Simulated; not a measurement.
# Te2Mo: a series of runs

Aim: see how the results for Te2Mo move with the level of theory and the settings. Levels: BLYP, r2SCAN, r2SCAN+U. Tasks: relaxation of cell and atoms, single point.

Program: an electronic-structure code. These are calculated values, not measurements. Logs are shortened: lines on timing, memory, paths and dates and some standing lists are left out, and cuts for length are marked.

## 1. The slab as given

The cell holds a slab with vacuum, 9 atoms: a = 3.562 Å, b = 3.562 Å, c = 31.563 Å, α = 90.00°, β = 90.00°, γ = 120.00°.

## 2. Relaxation of cell and atoms, BLYP

input.yaml

```yaml
crystal:
  lattice:
    - [3.5624185427, 0.0, 0.0]
    - [-1.7812092714, 3.0851449569, 0.0]
    - [0.0, 0.0, 31.56326574]
  atoms:
    - { symbol: Te, position: [0.0, 0.0, 0.05676208] }
    - { symbol: Te, position: [0.3333333333, 0.6666666667, 0.28898622] }
    - { symbol: Te, position: [0.3333333333, 0.6666666667, 0.82440425] }
    - { symbol: Te, position: [0.3333333333, 0.6666666667, 0.17559575] }
    - { symbol: Te, position: [0.3333333333, 0.6666666667, 0.71101378] }
    - { symbol: Te, position: [0.0, 0.0, 0.94323792] }
    - { symbol: Mo, position: [0.3333333333, 0.6666666667, 0.0] }
    - { symbol: Mo, position: [0.0, 0.0, 0.23230601] }
    - { symbol: Mo, position: [0.0, 0.0, 0.76769399] }
hamiltonian:
  xc: blyp
  pseudopotentials: { kind: paw }
kpoints:
  mp_grid: { grid: [7, 7, 1] }
scf:
  occupations: { method: fermi_dirac, width: 0.05 }
output:
  forces: true
  stress: true
  eigenvalues: true
relax:
  f_tol: 0.01
  max_steps: 40
  cell: { stress_tol: 0.05 }
```

Potentials or basis: built-in PAW.

Launch:

```console
dft run input.yaml --threads 4 --pin off --max-ram 11264MiB --backend cpu --events-out ev --progress --plain --runs-dir out
```

Output:

```text
Warning: RAYON_NUM_THREADS=4 ignored (pool sized by the plan → 4); use --threads N
Engine: dft, aarch64-unknown-linux-gnu
Pseudopotentials: kind: paw
Pseudopotential: Te, paw, valence charge 16, recommended cutoff 420 eV (normal), Te.paw
Pseudopotential: Mo, paw, valence charge 14, recommended cutoff 420 eV (normal), Mo.paw
Functional definition: BLYP
  parameter beta = 0.0042
  parameter a = 0.04918
  parameter b = 0.132
  parameter c = 0.2533
  parameter d = 0.349
  exchange = b88_x(beta = beta)
  correlation = lyp_c(a = a, b = b, c = c, d = d)
Crystal: 9 atoms, lattice volume = 346.899 Å³
Basis set: ecut = 420 eV, 6699 PW (Γ), exchange–correlation on 48×48×432 points (8 copies of the dense FFT grid, shifted against one another)
Bands: 83, of which v1, the nominal top of the filled ones, is band 69 counted from 1 (68 counted from 0)
Symmetry: 12 space group operations
Space group: P-6m2 (ITA 187), of the structure as read, at distance tolerance 7.0e-5 Å
k-points: 8 of 49 (time reversal used)
Non-local potential: Te, projectors of the file, l = 0: 2, l = 1: 2, l = 2: 2, l = 3: 2
Non-local potential: Mo, projectors of the file, l = 0: 3, l = 1: 2, l = 2: 2, l = 3: 1
PAW form: soft (Blöchl's): semilocal exchange-correlation on the pseudo side does not see the compensation charge
PAW frozen core: Te, regenerated for the run's functional, and the local potential with it (the file was generated under x = pbe(κ = 0.804, μ = 0.2195149727645171), c = pbe(β = 0.06672455060314922))
PAW frozen core: Mo, regenerated for the run's functional, and the local potential with it (the file was generated under x = pbe(κ = 0.804, μ = 0.2195149727645171), c = pbe(β = 0.06672455060314922))
PAW one-centre angular grid: Te, 590 points (default); XC on 64 Gauss nodes
PAW one-centre angular grid: Mo, 590 points (default); XC on 64 Gauss nodes
Initial density: superposition of atomic densities (neutral atoms: chi_scale 0, normalization atom), corrected by the library's trained network
Initial wavefunctions: pseudopotential atomic-orbital guess
Functional: x = b88, c = lyp
SCF iter   1: F=—  HF=-56892.082191 eV  |F-HF|=—  |Δ(HF+E_count)|=         —  Δρ=6.52e-3  dr2=2.34e-1  ethr=1.77e-3  ⟨swp⟩=7.5  Hψ=2599  notcnv=0  defer=2
preconditioner: auto → Resta (q_TF=auto, 2.340 Å⁻¹)  ε∞=5.5  [insulator: Δε(μ)=1.111 eV  Ē_g=6.903 eV  σ=0.050 eV  W_gap=1.00  n_scr=88 (ndim 8)  ℏωp=14.7 eV  f_vac=0.327  D(μ)=0.00/eV (n_scr^D=0)  ε∞_Penn≈5.5  vacuum switching on, ρ_ref=3.5e-3 e/Å³]
SCF iter   2: F=—  HF=-56892.062098 eV  |F-HF|=—  |Δ(HF+E_count)|=   2.01e-2  Δρ=3.59e-3  dr2=6.19e-2  ethr=1.70e-4  ⟨swp⟩=2.9  Hψ=964  notcnv=0  defer=24
SCF iter   3: F=—  HF=-56892.058654 eV  |F-HF|=—  |Δ(HF+E_count)|=   3.44e-3  Δρ=1.90e-3  dr2=2.02e-2  ethr=4.48e-5  ⟨swp⟩=2.6  Hψ=934  notcnv=0  defer=24
SCF iter   4: F=—  HF=-56892.059038 eV  |F-HF|=—  |Δ(HF+E_count)|=   3.83e-4  Δρ=8.48e-4  dr2=7.60e-3  ethr=1.47e-5  ⟨swp⟩=2.5  Hψ=1273  notcnv=0  defer=22
SCF iter   5: F=—  HF=-56892.058347 eV  |F-HF|=—  |Δ(HF+E_count)|=   6.91e-4  Δρ=2.59e-4  dr2=5.19e-4  ethr=5.51e-6  ⟨swp⟩=2.0  Hψ=746  notcnv=0  defer=22
SCF iter   6: F=—  HF=-56892.058411 eV  |F-HF|=—  |Δ(HF+E_count)|=   6.40e-5  Δρ=7.04e-5  dr2=2.10e-5  ethr=3.76e-7  ⟨swp⟩=2.0  Hψ=830  notcnv=0  defer=22
SCF iter   7: F=—  HF=-56892.058621 eV  |F-HF|=—  |Δ(HF+E_count)|=   2.11e-4  Δρ=2.10e-5  dr2=2.86e-6  ethr=1.52e-8  ⟨swp⟩=2.0  Hψ=851  notcnv=0  defer=22
SCF iter   8: F=—  HF=-56892.058623 eV  |F-HF|=—  |Δ(HF+E_count)|=   1.39e-6  Δρ=2.16e-5  dr2=5.36e-6  ethr=2.07e-9  ⟨swp⟩=2.0  Hψ=855  notcnv=0  defer=22
[... 298 lines left out ...]
SCF converged after 12 iterations
Free energy (F): -56892.527769 eV
Harris-Foulkes:  -56892.527769 eV  (|F-HF|=1.89e-10)
Internal energy: -56892.527759 eV  (E = F + TS)
E sigma→0 (E₀):  -56892.527764 eV
Entropy (-TS):   -0.000010 eV (-0.001 meV/atom)
Fermi energy:    5.526694 eV
--- Per-component energies (eV) ---
  E_band       = -2691.078112
  E_kinetic    = 2407.973110
  E_local      = -44742.278179  (includes V_loc(G=0)·N_el)
  E_nonlocal   = -1440.520636
  E_hartree    = 22530.638003
  E_xc         = -1272.500186
  E_vxc        = -1278.411883  (∫ρ·V_xc dr)
  E_paw        = -37743.724721  (= ΣΔE_a)
  E_vpaw       = -2699.115176  (= ΣTr[D̂ρ^β])
  E_aug_tail   = -0.001052  (compensation charges beyond the density's cutoff)
  E_ewald      = 3367.786132
  E_core_change = 0.099770  (= ΣΔE_core)
  E_smearing   = -0.000010  (= −TS)
  E_closure    = -0.000000  (closes the sum)
  Σ components = -56892.527769   (vs F -56892.527769, Δ=0.00e0)
--- Forces (eV/Å), atoms counted from 1 ---
  atom   1  Te     0.00000000     0.00000000     0.00466306
  atom   2  Te    -0.00000000    -0.00000000    -0.00654615
  atom   3  Te    -0.00000000    -0.00000000    -0.00913988
  atom   4  Te    -0.00000000    -0.00000000     0.00913988
  atom   5  Te    -0.00000000    -0.00000000     0.00654615
  atom   6  Te     0.00000000     0.00000000    -0.00466306
  atom   7  Mo    -0.00000000    -0.00000000     0.00000000
  atom   8  Mo     0.00000000     0.00000000     0.00176367
  atom   9  Mo     0.00000000     0.00000000    -0.00176367
  max |Σ_I F_I| component: 2.08e-17 eV/Å
--- Stress (GPa, compression-positive) ---
       -0.008031       0.000000       0.000000
        0.000000      -0.008031       0.000000
        0.000000       0.000000       0.019006
  P = ⅓ Tr σ = 0.0010 GPa (0.010 kbar)
--- Band table (eV; the first three rows and the last of 8) ---
  k-point 0: bands = ["-55.7036", "-55.7030", "-55.7030", "-31.2759", "-31.2759", "-31.2748", "-31.2748", "-31.2748", "-31.2748", "-31.2663", "-31.2663", "-31.2653", "-31.2653", "-31.2653", "-31.2653", "-31.2159", "-31.2159", "-31.2149", "-31.2149", "-31.2149", "-31.2149", "-31.2062", "-31.2062", "-31.2052", "-31.2052", "-31.2052", "-31.2052", "-31.1926", "-31.1916", "-31.1916", "-31.1841", "-31.1832", "-31.1832", "-29.7780", "-29.7774", "-29.7774", "-29.7307", "-29.7307", "-29.7298", "-29.7298", "-29.7298", "-29.7298", "-7.0644", "-7.0606", "-7.0606", "-6.1874", "-6.1862", "-6.1860", "0.5882", "0.5976", "0.6039", "3.4180", "3.4180", "3.4234", "3.4234", "3.4234", "3.4234", "3.6521", "3.6911", "3.7347", "4.1383", "4.1383", "4.1421", "4.1421", "4.1421", "4.1421", "4.8654", "4.8879", "4.9101", "7.7429", "7.7429", "7.7432", "7.7432", "7.7432", "7.7432", "7.9685", "7.9685", "7.9685", "7.9685", "7.9697", "7.9697", "9.0599", "9.3493"]
  k-point 1: bands = ["-55.7027", "-55.7022", "-55.7022", "-31.2741", "-31.2730", "-31.2730", "-31.2730", "-31.2719", "-31.2719", "-31.2685", "-31.2674", "-31.2674", "-31.2640", "-31.2630", "-31.2630", "-31.2171", "-31.2161", "-31.2161", "-31.2161", "-31.2151", "-31.2151", "-31.2097", "-31.2087", "-31.2087", "-31.2064", "-31.2054", "-31.2054", "-31.1916", "-31.1907", "-31.1907", "-31.1828", "-31.1819", "-31.1819", "-29.7695", "-29.7690", "-29.7690", "-29.7472", "-29.7463", "-29.7463", "-29.7336", "-29.7327", "-29.7327", "-6.8372", "-6.8335", "-6.8335", "-6.0336", "-6.0324", "-6.0322", "0.8461", "0.8555", "0.8615", "2.8967", "2.9018", "2.9018", "3.1289", "3.1439", "3.1574", "3.6044", "3.6097", "3.6097", "3.8395", "3.8434", "3.8434", "4.3483", "4.3690", "4.3918", "4.7791", "4.7923", "4.8047", "7.0359", "7.0569", "7.0811", "7.1053", "7.1211", "7.1310", "7.5368", "7.5370", "7.5378", "7.9545", "7.9547", "7.9554", "9.4614", "9.7393"]
  k-point 2: bands = ["-55.7008", "-55.7002", "-55.7002", "-31.2742", "-31.2732", "-31.2732", "-31.2699", "-31.2689", "-31.2689", "-31.2665", "-31.2654", "-31.2654", "-31.2588", "-31.2578", "-31.2578", "-31.2200", "-31.2190", "-31.2190", "-31.2165", "-31.2164", "-31.2157", "-31.2157", "-31.2152", "-31.2152", "-31.2069", "-31.2059", "-31.2059", "-31.1897", "-31.1888", "-31.1888", "-31.1799", "-31.1790", "-31.1790", "-29.7842", "-29.7832", "-29.7832", "-29.7506", "-29.7501", "-29.7501", "-29.7401", "-29.7391", "-29.7391", "-6.2439", "-6.2402", "-6.2402", "-5.6375", "-5.6361", "-5.6360", "1.2806", "1.2875", "1.2899", "1.8544", "1.8588", "1.8602", "2.1806", "2.1850", "2.1870", "3.2963", "3.3004", "3.3004", "3.9704", "3.9830", "3.9971", "4.0670", "4.0718", "4.0718", "4.4146", "4.4177", "4.4194", "6.4861", "6.5060", "6.5270", "6.7892", "6.7898", "6.7900", "7.2422", "7.2767", "7.3165", "8.2644", "8.2648", "8.2668", "10.1577", "10.4542"]
  k-point 7: bands = ["-55.6986", "-55.6980", "-55.6980", "-31.2770", "-31.2759", "-31.2759", "-31.2634", "-31.2624", "-31.2624", "-31.2600", "-31.2590", "-31.2590", "-31.2584", "-31.2574", "-31.2574", "-31.2292", "-31.2281", "-31.2281", "-31.2204", "-31.2194", "-31.2194", "-31.2109", "-31.2099", "-31.2099", "-31.2091", "-31.2081", "-31.2081", "-31.1885", "-31.1875", "-31.1875", "-31.1769", "-31.1760", "-31.1760", "-29.8057", "-29.8046", "-29.8046", "-29.7673", "-29.7663", "-29.7663", "-29.7296", "-29.7292", "-29.7292", "-5.3829", "-5.3793", "-5.3793", "-5.0721", "-5.0702", "-5.0702", "0.9721", "0.9753", "0.9753", "1.1688", "1.1723", "1.1724", "2.1200", "2.1232", "2.1232", "2.3705", "2.3743", "2.3750", "2.5296", "2.5319", "2.5327", "3.6289", "3.6291", "3.6297", "4.9346", "4.9373", "4.9374", "6.1031", "6.1061", "6.1063", "7.0205", "7.0273", "7.0340", "7.1107", "7.1177", "7.1266", "8.5244", "8.5414", "8.5615", "10.0548", "10.0740"]
--- Relaxed structure (15 steps of the walk, 15 accepted, 1 SCFs on fresh bases) ---
  F+E_penalty+E_count = -56892.52776912 eV   max|allowed force component| = 9.140e-3 eV/Å   (the final SCF, on the basis selected at the relaxed cell)
  cell:  # Å, volume = 399.9369 Å³
    - [3.6760897796810412, 2.978857702527579e-11, 0.0]
    - [-1.8380448898663184, 3.1835871357812278, 0.0]
    - [0.0, 0.0, 34.17343593274573]
  atoms:
    - { symbol: Te, position: [3.0814879110195774e-33, -2.17018904013385e-17, 0.05271345864660822] }
    - { symbol: Te, position: [0.33333333333333326, 0.6666666666666666, 0.3470655715629322] }
    - { symbol: Te, position: [0.33333333333333326, 0.6666666666666666, 0.7584300839413484] }
    - { symbol: Te, position: [0.33333333333333326, 0.6666666666666666, 0.24156991605865155] }
    - { symbol: Te, position: [0.33333333333333326, 0.6666666666666666, 0.6529344284370677] }
    - { symbol: Te, position: [4.622231866529366e-33, -2.17018904013385e-17, 0.9472865413533916] }
    - { symbol: Mo, position: [0.33333333333333326, 0.6666666666666666, 3.175478365467837e-19] }
    - { symbol: Mo, position: [9.244463733058732e-33, -2.17018904013385e-17, 0.2943156762008059] }
    - { symbol: Mo, position: [9.244463733058732e-33, -2.17018904013385e-17, 0.7056843237991941] }
```

Wall time 2.8 min (4 threads of Arm Neoverse V1, shared host); peak memory 1.1 GiB.

What came out:

```
Free energy                            : -56892.5278 eV
Relaxed volume                         : 44.44 Å³/atom
Relaxed cell                           : a = 3.676 Å, b = 3.676 Å, c = 34.173 Å, α = 90.00°, β = 90.00°, γ = 120.00°
Space group after relaxing (to 0.05 Å) : P-6m2 (No. 187)
Energy gained by relaxing              : 52.1 meV/atom
Ionic steps                            : 16
Largest force after relaxing           : 0.009 eV/Å
Band gap on the k mesh                 : 1.17 eV, direct
```

Forces in eV/Å, atoms in the order of the input:
```
Te   0.000  0.000  0.005
Te   0.000  0.000 -0.007
Te   0.000  0.000 -0.009
Te   0.000  0.000  0.009
Te   0.000  0.000  0.007
Te   0.000  0.000 -0.005
Mo   0.000  0.000  0.000
Mo   0.000  0.000  0.002
Mo   0.000  0.000 -0.002
```

Step by step:
```tsv
step	energy change (eV)	largest force (eV/Å)	volume (Å³)
1	0.0000	0.6946	346.90
2	-0.0990	0.9272	389.97
3	-0.2927	0.3657	394.18
4	-0.4010	0.0628	390.80
5	-0.4240	0.0175	409.84
6	-0.4269	0.0072	414.13
7	-0.4312	0.0110	417.68
8	-0.4373	0.0138	416.42
9	-0.4433	0.0143	412.78
10	-0.4477	0.0329	409.39
11	-0.4497	0.0807	407.86
12	-0.4551	0.0143	404.52
13	-0.4578	0.0086	402.98
14	-0.4602	0.0071	401.09
15	-0.4622	0.0089	399.94
16	-0.4691	0.0091	399.94
```

Final structure:
```yaml
crystal:
  lattice:
    - [3.67609, 0.00000, 0.00000]
    - [-1.83804, 3.18359, 0.00000]
    - [0.00000, 0.00000, 34.17344]
  atoms:
    - { symbol: Te, position: [0.00000, 0.00000, 0.05271] }
    - { symbol: Te, position: [0.33333, 0.66667, 0.34707] }
    - { symbol: Te, position: [0.33333, 0.66667, 0.75843] }
    - { symbol: Te, position: [0.33333, 0.66667, 0.24157] }
    - { symbol: Te, position: [0.33333, 0.66667, 0.65293] }
    - { symbol: Te, position: [0.00000, 0.00000, 0.94729] }
    - { symbol: Mo, position: [0.33333, 0.66667, 0.00000] }
    - { symbol: Mo, position: [0.00000, 0.00000, 0.29432] }
    - { symbol: Mo, position: [0.00000, 0.00000, 0.70568] }
```

Caveat: the volume moved by over 15 %; odd divisions of the mesh miss points on the zone boundary, where band edges often lie, so the gap on the mesh can be too wide; the plane-wave basis is chosen anew once the cell has moved, so the energies of steps on either side of that aren't comparable; spin-orbit coupling is left out, which moves the levels of the heavy elements; the PAW data sets come from PBE, with cores solved anew for the run's functional, which leaves a small shift of forces and pressure; without dispersion, layers of such crystals drift apart on relaxing, which shifts levels and gaps; volumes and pressures include the vacuum.

(Continued in part 2 of 2.)
